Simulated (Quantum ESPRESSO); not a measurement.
# CSO (Cm) in Quantum ESPRESSO: settings compared, part 2 of 3

Quantum ESPRESSO 7.5. Earlier steps stand in the parts before.

### 3 Dielectric tensor, BLYP

pw.in

```
&CONTROL
  calculation = 'scf'
  prefix = 'pwscf'
  outdir = './tmp'
  pseudo_dir = './pseudo'
  tprnfor = .true.
  tstress = .true.
  disk_io = 'low'
/
&SYSTEM
  ibrav = 0
  celldm(1) = 8
  nat = 3
  ntyp = 3
  ecutwfc = 45
  ecutrho = 360
  nbnd = 14
  input_dft = 'blyp'
  occupations = 'smearing'
  smearing = 'fd'
  degauss = 0.00367493
/
&ELECTRONS
  conv_thr = 6d-10
  electron_maxstep = 120
  mixing_beta = 0.5
/
ATOMIC_SPECIES
S     32.0600 s_pbe_v1.4.uspp.F.UPF
O     15.9990 o_pbe_v1.2.uspp.F.UPF
C     12.0110 c_pbe_v1.2.uspp.F.UPF
CELL_PARAMETERS alat
  0.6143301209915  -0.8569579635264   0.0000000000000
  0.6143301209915   0.8569579635264   0.0000000000000
 -0.2199145155957   0.0000000000000   0.9783166476814
ATOMIC_POSITIONS crystal
S      0.3116820000    0.3116820000    0.9985050000
O      0.7837420000    0.7837420000    0.4364290000
C      0.5803870000    0.5803870000    0.2483450000
K_POINTS automatic
4 4 4 1 1 1
```

scf2.in

```
&CONTROL
  calculation = 'scf'
  prefix = 'pwscf'
  outdir = './tmp'
  pseudo_dir = './pseudo'
  tprnfor = .true.
  tstress = .true.
  disk_io = 'low'
/
&SYSTEM
  ibrav = 0
  celldm(1) = 8
  nat = 3
  ntyp = 3
  ecutwfc = 45
  ecutrho = 360
  nbnd = 14
  input_dft = 'blyp'
  occupations = 'fixed'
/
&ELECTRONS
  conv_thr = 1d-13
  electron_maxstep = 120
  mixing_beta = 0.5
  startingpot = 'file'
  startingwfc = 'file'
/
ATOMIC_SPECIES
S     32.0600 s_pbe_v1.4.uspp.F.UPF
O     15.9990 o_pbe_v1.2.uspp.F.UPF
C     12.0110 c_pbe_v1.2.uspp.F.UPF
CELL_PARAMETERS alat
  0.6143301209915  -0.8569579635264   0.0000000000000
  0.6143301209915   0.8569579635264   0.0000000000000
 -0.2199145155957   0.0000000000000   0.9783166476814
ATOMIC_POSITIONS crystal
S      0.3116820000    0.3116820000    0.9985050000
O      0.7837420000    0.7837420000    0.4364290000
C      0.5803870000    0.5803870000    0.2483450000
K_POINTS automatic
4 4 4 1 1 1
```

ph.in

```
dielectric of CSO
&INPUTPH
  prefix = 'pwscf'
  outdir = './tmp'
  tr2_ph = 1d-18
  fildyn = 'dyn'
  niter_ph = 90
  alpha_mix(1) = 0.7
  epsil = .true.
  trans = .false.
  zeu = .true.
/
0.0000000000 0.0000000000 0.0000000000
```

Potentials or basis: GBRV 1.5 PBE.

Command:

```sh
$ OMP_NUM_THREADS=1 pw.x -in pw.in > pw.out
$ OMP_NUM_THREADS=1 pw.x -in scf2.in > scf2.out
$ OMP_NUM_THREADS=1 ph.x -in ph.in > ph.out
```

pw.out:

```text
This program is part of the open-source Quantum ESPRESSO suite
     for quantum simulation of materials; please cite
         "P. Giannozzi et al., J. Phys.:Condens. Matter 21 395502 (2009);
         "P. Giannozzi et al., J. Phys.:Condens. Matter 29 465901 (2017);
         "P. Giannozzi et al., J. Chem. Phys. 152 154105 (2020);
     in publications or presentations arising from this work. More details at

     IMPORTANT: XC functional enforced from input :
     Exchange-correlation= BLYP
                           (   1   3   1   3   0   0   0)
     Any further DFT definition will be discarded
     Please, verify this is what you really want

     Message from routine setup:
     using ibrav=0 with symmetry is DISCOURAGED, use correct ibrav instead

     G-vector sticks info
     --------------------
     sticks:   dense  smooth     PW     G-vecs:    dense   smooth      PW
     Sum        1929     957    283                60833    21435    3523

     Using Slab Decomposition

     bravais-lattice index     =            0
     lattice parameter (alat)  =       8.0000  a.u.
     unit-cell volume          =     527.4007 (a.u.)^3
     number of atoms/cell      =            3
     number of atomic types    =            3
     number of electrons       =        16.00
     number of Kohn-Sham states=           14
     kinetic-energy cutoff     =      45.0000  Ry
     charge density cutoff     =     360.0000  Ry
     scf convergence threshold =      6.0E-10
     mixing beta               =       0.5000
     number of iterations used =            8  plain     mixing
     Exchange-correlation= BLYP
                           (   1   3   1   3   0   0   0)

     celldm(1)=   8.000000  celldm(2)=   0.000000  celldm(3)=   0.000000
     celldm(4)=   0.000000  celldm(5)=   0.000000  celldm(6)=   0.000000

     crystal axes: (cart. coord. in units of alat)
               a(1) = (   0.614330  -0.856958   0.000000 )
               a(2) = (   0.614330   0.856958   0.000000 )
               a(3) = (  -0.219915   0.000000   0.978317 )

     reciprocal axes: (cart. coord. in units 2 pi/alat)
               b(1) = (  0.813895 -0.583459  0.182954 )
               b(2) = (  0.813895  0.583459  0.182954 )
               b(3) = ( -0.000000  0.000000  1.022164 )

[... 53 lines left out ...]
                       cart. coord. in units 2pi/alat
        k(    1) = (   0.2034737   0.0000000   0.1735091), wk =   0.0625000
        k(    2) = (   0.2034737   0.0000000   0.4290501), wk =   0.0625000
        k(    3) = (   0.2034737   0.0000000  -0.3375729), wk =   0.0625000
        k(    4) = (   0.2034737   0.0000000  -0.0820319), wk =   0.0625000
        k(    5) = (   0.4069473   0.1458648   0.2192476), wk =   0.1250000
        k(    6) = (   0.4069473   0.1458648   0.4747886), wk =   0.1250000
[... 12 lines left out ...]
        k(   19) = (   0.0000000  -0.4375944   0.1277705), wk =   0.1250000
        k(   20) = (   0.0000000  -0.4375944   0.3833115), wk =   0.1250000

     Dense  grid:    60833 G-vectors     FFT dimensions: (  54,  54,  50)

     Smooth grid:    21435 G-vectors     FFT dimensions: (  40,  40,  36)

     Initial potential from superposition of free atoms

     starting charge      15.9999, renormalised to      16.0000
     Starting wfcs are   12 randomized atomic wfcs +    2 random wfcs

     Self-consistent Calculation

     iteration #  1     ecut=    45.00 Ry     beta= 0.50
     Davidson diagonalization with overlap
     ethr =  1.00E-02,  avg # of iterations =  6.8

     total energy              =     -67.60458621 Ry
     estimated scf accuracy    <       0.34883167 Ry
[... 57 lines left out ...]
     iteration # 10     ecut=    45.00 Ry     beta= 0.50
     Davidson diagonalization with overlap
     ethr =  6.50E-12,  avg # of iterations =  3.4

     End of self-consistent calculation

          k = 0.2035 0.0000 0.1735 (  2688 PWs)   bands (ev):

   -22.6869 -15.0129  -7.7921  -6.2039  -5.8232  -5.8110  -1.8074  -1.7892
     3.5786   3.6387   4.7571   6.9270   8.8587   9.1234
[... 33 lines left out ...]
   -22.6834 -14.9998  -7.7693  -6.3022  -5.8984  -5.8075  -2.0028  -1.6735
     3.4652   3.7860   6.0023   6.7475   8.1995   8.9484

          k =-0.2035-0.2917 0.0820 (  2701 PWs)   bands (ev):

   -22.6847 -14.9798  -8.0959  -6.0265  -5.8374  -5.7230  -1.8751  -1.7067
     3.3108   3.4239   5.3905   6.7011   8.4651   9.5055

          k =-0.2035-0.2917 0.3376 (  2677 PWs)   bands (ev):

   -22.6790 -14.9529  -8.1014  -6.1142  -5.8957  -5.7917  -1.8800  -1.7879
     3.4108   3.6357   5.5376   6.8972   8.6483   9.4190

          k =-0.2035-0.2917-0.4291 (  2680 PWs)   bands (ev):

   -22.6783 -14.9706  -7.7938  -6.2652  -6.0604  -5.8533  -1.9506  -1.8523
     3.6648   3.9179   6.1880   7.0078   7.6592   9.1267

          k =-0.2035-0.2917-0.1735 (  2703 PWs)   bands (ev):

   -22.6840 -14.9972  -7.7947  -6.2455  -5.9071  -5.8037  -1.9850  -1.7404
     3.5432   3.7478   5.7897   6.7740   8.0843   9.2292

          k = 0.0000-0.1459 0.1278 (  2691 PWs)   bands (ev):
[... 36 lines left out ...]
   -22.6763 -14.9515  -7.8385  -6.2295  -6.0079  -5.9276  -2.1088  -1.9946
     3.8176   3.9881   6.0634   7.2721   8.3898   8.9971

     the Fermi energy is     1.9173 ev

!    total energy              =     -67.72485204 Ry
     estimated scf accuracy    <          1.9E-10 Ry
     smearing contrib. (-TS)   =      -0.00000000 Ry
     internal energy E=F+TS    =     -67.72485204 Ry

     The total energy is F=E-TS. E is the sum of the following terms:
     one-electron contribution =     -44.48120960 Ry
     hartree contribution      =      26.94253847 Ry
     xc contribution           =     -18.95790960 Ry
     ewald contribution        =     -31.22827131 Ry

     convergence has been achieved in  10 iterations

     Forces acting on atoms (cartesian axes, Ry/au):

     atom    1 type  1   force =    -0.01349442    0.00000000   -0.01202053
     atom    2 type  2   force =    -0.00775762   -0.00000000   -0.00628686
     atom    3 type  3   force =     0.02125203    0.00000000    0.01830739

     Total force =     0.034830     Total SCF correction =     0.000027

     Computing stress (Cartesian axis) and pressure

          total   stress  (Ry/bohr**3)                   (kbar)     P=        9.33
   0.00009050   0.00000000   0.00002764           13.31        0.00        4.07
  -0.00000000   0.00002588  -0.00000000           -0.00        3.81       -0.00
   0.00002764   0.00000000   0.00007381            4.07        0.00       10.86

=------------------------------------------------------------------------------=
   JOB DONE.
=------------------------------------------------------------------------------=
```

ph.out:

```text
This program is part of the open-source Quantum ESPRESSO suite
     for quantum simulation of materials; please cite
         "P. Giannozzi et al., J. Phys.:Condens. Matter 21 395502 (2009);
         "P. Giannozzi et al., J. Phys.:Condens. Matter 29 465901 (2017);
         "P. Giannozzi et al., J. Chem. Phys. 152 154105 (2020);
     in publications or presentations arising from this work. More details at

     IMPORTANT: XC functional enforced from input :
[... 238 lines left out ...]
      E*z (        1.59781       -0.00000        1.56090 )

     INITIALIZATION:

     DIELECTRIC CONSTANT AND EFFECTIVE CHARGES:

      Additional routines

=------------------------------------------------------------------------------=
   JOB DONE.
=------------------------------------------------------------------------------=
```

It took 2 min on 1 thread of Intel Xeon 6975P-C (Granite Rapids), shared host; peak memory 0.26 GiB.

Results:

| Quantity | Value |
| --- | --- |
| Free energy | -921.4436 eV |
| Pressure | 0.9 GPa |
| Largest force | 0.721 eV/Å |
| Electronic dielectric tensor (diagonal) | 2.38, 1.82, 2.27 |
| Born charges (mean of the diagonal) | S -0.28; O -0.92; C +1.21 e |

Forces in eV/Å, atoms in the order of the input:
```
S   -0.347  0.000 -0.309
O   -0.199  0.000 -0.162
C    0.546  0.000  0.471
```

Electronic dielectric tensor:
```
2.38 0.00 0.47
0.00 1.82 0.00
0.47 0.00 2.27
```

Born effective charge tensors (e):
atom 1, S
```
-0.50  0.00 -0.54
 0.00  0.04  0.00
-0.51  0.00 -0.40
```
atom 2, O
```
-1.43  0.00 -1.08
 0.00 -0.17  0.00
-1.09  0.00 -1.17
```
atom 3, C
```
1.93 0.00 1.62
0.00 0.13 0.00
1.60 0.00 1.56
```

Caveat: the potentials were made for another functional, which shifts forces and pressure.

(Part 2 of 3 ends here.)
